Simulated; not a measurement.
The cell comes from COD entry 1540804, which wasn't checked; take it as a given geometry. Its inner coordinates are ideal values, not refined ones. The listed cell was then made from it by scaling, straining or moving an atom.

InSb: DFT, PBE, PAW with the program's default frozen-core files, scalar-relativistic. What sets it apart from a plain run of this crystal: equal xy, yz and zx engineering shear strains of +1.5 %.

```yaml
crystal:
  lattice:
    - [2.919, 0.0218925, 0.0218925]
    - [0.042135, 5.618, 0.042135]
    - [0.022995, 0.022995, 3.066]
  atoms:
    - { symbol: In, position: [0.0, 0.0, 0.0] }
    - { symbol: Sb, position: [0.0, 0.5, 0.75] }
kpoints:
  mp_grid: { grid: [12, 7, 12] }
scf:
  occupations: { method: fermi_dirac, width: 0.05 }
hamiltonian:
  xc: pbe
  pseudopotentials: { kind: paw }
output:
  forces: true
  stress: true
  eigenvalues: true
  efg: { contact_densities: true }
```

Output (standing set-up lines are left out):

```
Crystal: 2 atoms, lattice volume = 50.271 Å³
Basis set: ecut = 420 eV, 963 PW (Γ), exchange–correlation on 40×80×48 points (8 copies of the dense FFT grid, shifted against one another)
Symmetry: 1 space group operations
Space group: P1 (ITA 1), of the structure as read, at distance tolerance 3.7e-5 Å
k-points: 506 of 1008 (time reversal used)
SCF iter   1: F=—  HF=-12081.975378 eV  |F-HF|=—  |Δ(HF+E_count)|=         —  Δρ=1.17e-3  dr2=9.64e-4  ethr=1.77e-3  ⟨swp⟩=5.9  Hψ=46348  notcnv=0
preconditioner: auto → Kerker (q_TF=auto, 2.475 Å⁻¹)  [metal: Δε(μ)=0.013 eV  Ē_g=14.440 eV  σ=0.050 eV  W_gap=0.07  n_scr=16 (ndim 8)  ℏωp=22.2 eV  f_vac=0.000  D(μ)=0.88/eV (n_scr^D=2)]
SCF iter   2: F=—  HF=-12081.973747 eV  |F-HF|=—  |Δ(HF+E_count)|=   1.63e-3  Δρ=9.18e-4  dr2=5.79e-4  ethr=3.44e-6  ⟨swp⟩=2.0  Hψ=19377  notcnv=0
SCF iter   3: F=—  HF=-12081.973681 eV  |F-HF|=—  |Δ(HF+E_count)|=   6.61e-5  Δρ=3.53e-4  dr2=1.06e-4  ethr=2.07e-6  ⟨swp⟩=2.6  Hψ=16179  notcnv=0
SCF iter   4: F=—  HF=-12081.973675 eV  |F-HF|=—  |Δ(HF+E_count)|=   5.83e-6  Δρ=2.90e-4  dr2=2.45e-5  ethr=3.78e-7  ⟨swp⟩=2.0  Hψ=11141  notcnv=0
SCF iter   5: F=—  HF=-12081.973661 eV  |F-HF|=—  |Δ(HF+E_count)|=   1.44e-5  Δρ=9.39e-5  dr2=2.88e-6  ethr=8.74e-8  ⟨swp⟩=2.0  Hψ=14732  notcnv=0
SCF iter   6: F=-12081.973660 eV  HF=-12081.973660 eV  |F-HF|=2.33e-8  |Δ(HF+E_count)|=   1.06e-6  Δρ=1.13e-5  dr2=5.58e-8  ethr=3.57e-10  ⟨swp⟩=4.2  Hψ=41523  notcnv=0
SCF 1 converged in 6 iterations: F = -12081.973660 eV  dr2 = 5.58e-8
  greatest PAW one-centre occupation: 0.996 electrons in one spin orbital (limit 2), on the Sb atom at site 1 (counted from 0), in its partial waves of l = 2
SCF converged after 6 iterations
Free energy (F): -12081.973660 eV
Harris-Foulkes:  -12081.973660 eV  (|F-HF|=2.33e-8)
Internal energy: -12081.966162 eV  (E = F + TS)
E sigma→0 (E₀):  -12081.969911 eV
Entropy (-TS):   -0.007498 eV (-3.749 meV/atom)
Fermi energy:    11.706863 eV
--- Per-component energies (eV) ---
  E_band       = -150.430544
  E_kinetic    = 452.338088
  E_local      = -2526.058004  (includes V_loc(G=0)·N_el)
  E_nonlocal   = 728.861176
  E_hartree    = 1093.983169
  E_xc         = -355.908081
  E_vxc        = -198.357090  (∫ρ·V_xc dr)
  E_paw        = -8728.611288  (= ΣΔE_a)
  E_vpaw       = -795.184523  (= ΣTr[D̂ρ^β])
  E_aug_tail   = 0.000024  (compensation charges beyond the density's cutoff)
  E_ewald      = -2746.571245
  E_smearing   = -0.007498  (= −TS)
  E_closure    = -0.000000  (closes the sum)
  Σ components = -12081.973660   (vs F -12081.973660, Δ=0.00e0)
--- Forces (eV/Å), atoms counted from 1 ---
  atom   1  In     0.00229524    -0.06347675     0.21445215
  atom   2  Sb    -0.00229470     0.06347217    -0.21446097
  max |Σ_I F_I| component: 8.83e-6 eV/Å
--- Stress (GPa, compression-positive) ---
       11.041639      -0.233852       0.296872
       -0.233852      13.020669      -0.309898
        0.296872      -0.309898       5.523963
  P = ⅓ Tr σ = 9.8621 GPa (98.621 kbar)
--- PAW observables at the nuclei: V_zz in 10²¹ V/m², potentials from the cell's mean, atoms counted from 1 ---
  atom   1  In V_zz =    -5.522622   η = 0.9567   by run symmetry: allowed
            electrostatic potential = -7941.842676 V   contact ρ = 1133058.722078 e/Å³
  atom   2  Sb V_zz =   -12.422676   η = 0.6828   by run symmetry: allowed
            electrostatic potential = -8412.247229 V   contact ρ = 1350115.631956 e/Å³
--- Band table (eV; the first three rows and the last of 506) ---
  k-point 0: bands = ["-17.7134", "-17.5546", "-17.4648", "-17.4474", "-17.4352", "-3.4319", "-3.2308", "-2.7860", "-2.6909", "-2.5865", "-0.8322", "4.9444", "6.3371", "15.3494", "16.6742", "18.0946", "18.8560", "20.6590"]
  k-point 1: bands = ["-17.7065", "-17.5491", "-17.4688", "-17.4506", "-17.4349", "-3.4160", "-3.2066", "-2.8052", "-2.6896", "-2.5985", "-0.7246", "5.0472", "6.4576", "13.9511", "16.7854", "18.5449", "18.7967", "20.6394"]
  k-point 2: bands = ["-17.6897", "-17.5320", "-17.4797", "-17.4595", "-17.4341", "-3.3810", "-3.1323", "-2.8571", "-2.6860", "-2.6311", "-0.4030", "5.3567", "6.8098", "11.7913", "16.9938", "17.1114", "18.1149", "20.6750"]
  k-point 505: bands = ["-17.5718", "-17.5368", "-17.5303", "-17.4605", "-17.3847", "-3.1234", "-3.0648", "-2.8943", "-2.7664", "-2.6255", "2.7830", "6.2986", "6.7828", "9.0409", "14.3813", "16.4962", "17.1844", "17.8957"]
```

Time and hardware: the run behind this (2 atoms in its input) needed 2.2 min of wall time on one thread (processor not recorded). The program was a development build.
